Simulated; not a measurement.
## LuHg: elastic constants from stress and strain

```xyz
2
Lattice="3.6100 0.0000 0.0000 0.0000 3.6100 0.0000 0.0000 0.0000 3.6100" Properties=species:S:1:pos:R:3 pbc="T T T"
Lu    1.8050    1.8050    1.8050
Hg    0.0000    0.0000    0.0000
```

Atoms are numbered in the order listed.

The cell is the one relaxed in the Materials Project (mp-2522), not relaxed further here; entries there can be hypothetical.

Spin–orbit coupling is left out, though it moves levels of the heavy atoms by tenths of an eV or more.

The calculation used an electronic-structure code, DFT, PBE, all-electron LAPW, scalar-relativistic.

Sampling and basis: a Γ-centred 10×10×10 k mesh, Fermi–Dirac smearing of 0.05 eV, basis error target 0.5 meV/atom, no spin polarisation.

The unstrained cell is at 2.84 GPa. Large strains and very small stresses are left out. Each strain is applied once, with fractional coordinates held (clamped ions), and σ below is the change of stress, positive in tension. One finite strain gives stress–strain coefficients at this pressure with an error of the order of the strain times third-order constants, a few per cent for each per cent of strain. In a metal the k mesh adds noise of tens of per cent to soft shears.

(1) Estimate the stiffness probed by this change, and the stress that it gives: x and y strained by +1 %, z held.

(2) With z strained by +1 % at fixed volume, the run gives σzz − σxx = 0.70 GPa and εzz − εxx = 0.0150. Which stiffness follows?

(3) What do those two numbers (x and y strained by +1 %, z held) give for C11, and is the cell stable to tetragonal shear?

(4) Scaling the volume by 0.9700 and 1.0300 gives 5.59 GPa and 0.51 GPa. Combine this with the best C11 − C12 to estimate C11 and C12.

Results:

(1) σxx = 1.77 GPa, σzz = 1.28 GPa and εxx = εyy = 0.0100, so C12 = σzz/(2εxx) = 64 GPa and C11 + C12 = σxx/εxx = 177 GPa.

(2) C11 − C12 = (σzz − σxx)/(εzz − εxx) = 47 GPa.

(3) C11 = 177 − 64 = 113 GPa and C11 − C12 = 49 GPa: positive, so stable to it.

(4) B = −ΔP/Δln V = 84.6 GPa = (C11 + 2 C12)/3; with C11 − C12 = 47.0 GPa, C11 = B + (2/3)(C11 − C12) = 116 GPa and C12 = B − (C11 − C12)/3 = 69 GPa.

Timing: 5 timed runs behind this (inputs of 2 atoms) took 32 to 65 s of wall time each (median 43 s), on one thread (processor not recorded). Launch command of the longest: `dft run input.yaml --threads 1 --pin off --max-ram 2048MiB --backend cpu --events-out ev --progress --plain --runs-dir out`. The program was a development build.
